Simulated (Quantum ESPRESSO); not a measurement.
SnSb (Stistaite) under changes of volume

One of the cells (28.704 Å³/atom); the others are scaled copies at fixed shape and fractional positions:

```
Sb Sn
1.0
     2.15341    1.24327    3.57375
    -2.15341    1.24327    3.57375
     0.00000   -2.48655    3.57375
Sb Sn
1 1
Direct
  0.50000 0.50000 0.50000
  0.00000 0.00000 0.00000
```

| Property | Result |
| --- | --- |
| Program | Quantum ESPRESSO 7.5 |
| Functional | PBEsol |
| Potentials or basis | PseudoDojo 0.4.1 SR PBEsol standard |
| Cutoff | 1088 eV |
| Density cutoff | 4354 eV |
| k mesh | 8 × 8 × 8 |
| Occupations | fermi-dirac, width 0.05 eV |
| Spin | no spin polarisation |

```csv
volume (Å³/atom),energy over the lowest point (meV/atom),pressure (GPa)
26.982,10.79,2.9
27.556,2.89,1.4
28.130,0.00,0.1
28.704,1.52,-1.0
29.278,?,?
29.852,15.68,-2.9
30.426,27.47,-3.7
```

Question: What does the run at 29.278 Å³/atom give?

Answer: Energy over the lowest point 6.90 meV/atom; pressure -2.0 GPa.

Worked out: A Birch-Murnaghan fit of order 3 (a polynomial in V^(-2/3)) to the other rows has its minimum at 28.21 Å³/atom with B0 = V·E''(V) = 59 GPa and B' = 5.3 at fixed shape and positions, which overstates the stiffness. It gives 6.90 meV/atom at 29.278 Å³/atom, against the run's 6.90, and -dE/dV = -2.0 GPa, against -2.0.

Energies are extrapolated to zero smearing.

Run times: 7 timed runs behind this (PBEsol single point; inputs of 2 atoms) took 66 to 80 s of wall time each (median 77 s), on one thread of Arm Neoverse V2. Launch command: `OMP_NUM_THREADS=1 pw.x -in pw.in > pw.out`. The hosts were shared with other jobs.
